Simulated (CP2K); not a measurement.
Crystal: HfO2.

```xyz
3
Lattice="3.6169 0.0000 0.0000 1.8084 3.1323 0.0000 1.8084 1.0441 2.9531" Properties=species:S:1:pos:R:3 pbc="T T T"
Hf    0.0000    0.0000    0.0000
O     5.4253    3.1323    2.2149
O     1.8084    1.0441    0.7383
```

Measurements of this composition are mostly on another form, of space group No. 14.

Base run:

```yaml
Program: CP2K 2026.2
Functional: PBE
Potentials_or_basis: GTH_POTENTIALS Hf GTH-PBE-q12, O GTH-PBE-q6; DZVP-MOLOPT-SR-GTH basis
Density_cutoff: 8163 eV
k_mesh: 7 × 7 × 7
Occupations: fermi-dirac, width 0.05 eV
Spin: no spin polarisation
Hubbard_terms: Hf d U = 6.0 eV
```

Its results: band gap on the k mesh 5.53 eV, indirect (least direct gap 5.76 eV).

The run is repeated on the same cell with these changes: hubbard terms from Hf d U = 6.0 eV to Hf d U = 4.0 eV. What comes out?

Band gap on the k mesh 5.07 eV, indirect (least direct gap 5.29 eV).

Caveats: this program's U acts on Mulliken populations of all basis functions of the shell, so it isn't the U of plane-wave codes; energies scatter by some meV and the pressure isn't listed; spin-orbit coupling is left out, which moves the levels of the heavy elements; an odd mesh through Γ misses points on the zone boundary, where band edges often lie; the basis of atomic orbitals isn't converged, which shifts pressures, moduli and gaps; the run breaks the cell's symmetry a little (some runs).

Two timed runs behind this (PBE+U single point; inputs of 3 atoms) took 47 s of wall time each, on one thread of Arm Neoverse V2. Launch command: `OMP_NUM_THREADS=1 cp2k.psmp -i hfo2_scf.inp -o hfo2_scf.out`. The hosts were shared, so the times are rough.
